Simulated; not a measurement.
Structure from Materials Project entry mp-95 (possibly hypothetical), not relaxed further.

Sr: DFT, r2SCAN, all-electron LAPW, scalar-relativistic. What sets it apart from a plain run of this crystal: plane-wave cutoff typed as 120 eV.

```yaml
crystal:
  lattice:
    - [-2.4022136893, 2.4022136893, 2.4022136893]
    - [2.4022136893, -2.4022136893, 2.4022136893]
    - [2.4022136893, 2.4022136893, -2.4022136893]
  atoms:
    - { symbol: Sr, position: [0.0, 0.0, 0.0] }
kpoints:
  mp_grid: { grid: [10, 10, 10] }
scf:
  occupations: { method: fermi_dirac, width: 0.05 }
hamiltonian:
  xc: r2scan
  pseudopotentials: { kind: all_electron, lapw: { basis_error: 0.0005 } }
output:
  forces: true
  stress: true
  eigenvalues: true
basis:
  ecutwfc: 120
```

Output (standing set-up lines are left out):

```
LAPW: plane waves up to 5.612 Å⁻¹, error target 5.0e-4 eV per atom; small_component_spin mean_spin; the cutoff is typed (target and bands ask for 83.3 eV, largest radius times wave number 11.7, largest estimated error of a free atom 1.0e-5 eV); Sr in spheres of 2.080 Å, 20 of its electrons in bands, Dirac shells []
Basis set: ecut = 120.00000000000003 eV, 177 PW (Γ), exchange–correlation at level 3
SCF iter   1: F=—  HF=-86533.409352 eV  |F-HF|=—  |Δ(HF+E_count)|=         —  Δρ=3.62e-3  dr2=1.23e-2  dr2_τ=2.66e-3  ethr=6.11e-5  ⟨swp⟩=3.7  Hψ=4397  notcnv=0
preconditioner: auto → Kerker (q_TF=auto, 2.302 Å⁻¹)  [metal: Δε(μ)=0.014 eV  Ē_g=3.878 eV  σ=0.050 eV  W_gap=0.07  n_scr=12 (ndim 8)  ℏωp=7.1 eV  f_vac=0.000  D(μ)=1.34/eV (n_scr^D=12)]
SCF iter   2: F=—  HF=-86533.459338 eV  |F-HF|=—  |Δ(HF+E_count)|=   5.00e-2  Δρ=2.98e-3  dr2=8.95e-3  dr2_τ=3.39e-4  ethr=6.11e-5  ⟨swp⟩=2.0  Hψ=2087  notcnv=0
SCF iter   3: F=—  HF=-86533.481280 eV  |F-HF|=—  |Δ(HF+E_count)|=   2.19e-2  Δρ=1.04e-3  dr2=1.42e-3  dr2_τ=8.25e-5  ethr=4.48e-5  ⟨swp⟩=2.4  Hψ=2239  notcnv=0
SCF iter   4: F=—  HF=-86533.481948 eV  |F-HF|=—  |Δ(HF+E_count)|=         —  Δρ=4.75e-4  dr2=3.14e-4  dr2_τ=6.17e-4  ethr=7.08e-6  ⟨swp⟩=2.0  Hψ=2044  notcnv=0
the basis was enlarged: its passes take 1.5 MiB over the memory plan, 1 of 1 planned eigensolver slots
SCF iter   5: F=—  HF=-86533.481889 eV  |F-HF|=—  |Δ(HF+E_count)|=   5.83e-5  Δρ=1.71e-4  dr2=3.90e-5  dr2_τ=8.06e-6  ethr=1.57e-6  ⟨swp⟩=2.0  Hψ=2043  notcnv=0
SCF iter   6: F=—  HF=-86533.481900 eV  |F-HF|=—  |Δ(HF+E_count)|=   1.06e-5  Δρ=8.70e-5  dr2=5.13e-6  dr2_τ=9.96e-7  ethr=1.95e-7  ⟨swp⟩=2.0  Hψ=2044  notcnv=0
iter 7 solved again at ethr=7.15e-10 eV; its pass at ethr=2.56e-8 eV (dr2=1.43e-7 eV) is discarded
SCF iter   7: F=—  HF=-86533.481902 eV  |F-HF|=—  |Δ(HF+E_count)|=   2.40e-6  Δρ=1.32e-5  dr2=1.43e-7  dr2_τ=4.82e-8  ethr=7.15e-10  ⟨swp⟩=2.1  Hψ=3404  notcnv=0
SCF iter   8: F=-86533.481903 eV  HF=-86533.481902 eV  |F-HF|=3.76e-8  |Δ(HF+E_count)|=   2.34e-7  Δρ=4.58e-6  dr2=1.16e-8  dr2_τ=1.10e-12  ethr=7.15e-10  ⟨swp⟩=3.0  Hψ=2110  notcnv=0
SCF 1 converged in 8 iterations: F = -86533.481903 eV  dr2 = 1.16e-8
SCF converged after 8 iterations
Free energy (F): -86533.481903 eV
Harris-Foulkes:  -86533.481902 eV  (|F-HF|=3.76e-8)
Internal energy: -86533.470273 eV  (E = F + TS)
E sigma→0 (E₀):  -86533.476088 eV
Entropy (-TS):   -0.011629 eV (-11.629 meV/atom)
Fermi energy:    5.946144 eV
--- Per-component energies (eV) ---
  E_band       = -1332.170255
  E_kinetic    = 89096.728332
  E_xc         = -2876.914842
  E_electrostatic = -172753.283763  (all electrons and nuclei)
  E_smearing   = -0.011629  (= −TS)
  E_closure    = 0.000000  (closes the sum)
  Σ components = -86533.481903   (vs F -86533.481903, Δ=0.00e0)
  Basis errors (estimates in eV, not in F): energy 4.2e-5 per atom: plane waves 1.4e-5 (5.9e-6 summed), levels above the bands 1.7e-36, relativity 5.4e-8, radial functions 2.8e-5, core shells 3.4e-9; eigenvalues (radial functions only) 6.4e-7; not estimated: angular momenta, meshes, grids; target (lapw.basis_error) 5.0e-4; muffin-tin radii Sr 2.080 Å
--- Forces (eV/Å), atoms counted from 1 ---
  atom   1  Sr    -0.00000000    -0.00000000     0.00000000
  max |Σ_I F_I| component: 7.83e-33 eV/Å
--- Stress (GPa, compression-positive) ---
        0.056911      -0.000000      -0.000000
       -0.000000       0.056911      -0.000000
       -0.000000      -0.000000       0.056911
  P = ⅓ Tr σ = 0.0569 GPa (0.569 kbar)
--- Band table (eV; the first three rows and the last of 47) ---
  k-point 0: bands = ["-119.7162", "-119.7162", "-119.7162", "-119.7156", "-119.7156", "-32.0337", "-13.2933", "-13.2933", "-13.2933", "2.0988", "8.6814", "8.6814", "8.6814", "10.0243"]
  k-point 1: bands = ["-119.7162", "-119.7162", "-119.7162", "-119.7156", "-119.7156", "-32.0322", "-13.3132", "-13.2997", "-13.2934", "2.2764", "8.5137", "8.5389", "8.8498", "9.8012"]
  k-point 2: bands = ["-119.7162", "-119.7162", "-119.7162", "-119.7156", "-119.7156", "-32.0282", "-13.3647", "-13.3163", "-13.2935", "2.7858", "7.9613", "8.1390", "9.3452", "9.7108"]
  k-point 46: bands = ["-119.7162", "-119.7162", "-119.7162", "-119.7156", "-119.7156", "-32.0056", "-13.4355", "-13.4355", "-13.4355", "5.8386", "5.8386", "9.7425", "9.7425", "9.7425"]
```

The run behind this took 5.3 s (wall time) on one thread (processor not recorded). The program was a development build.
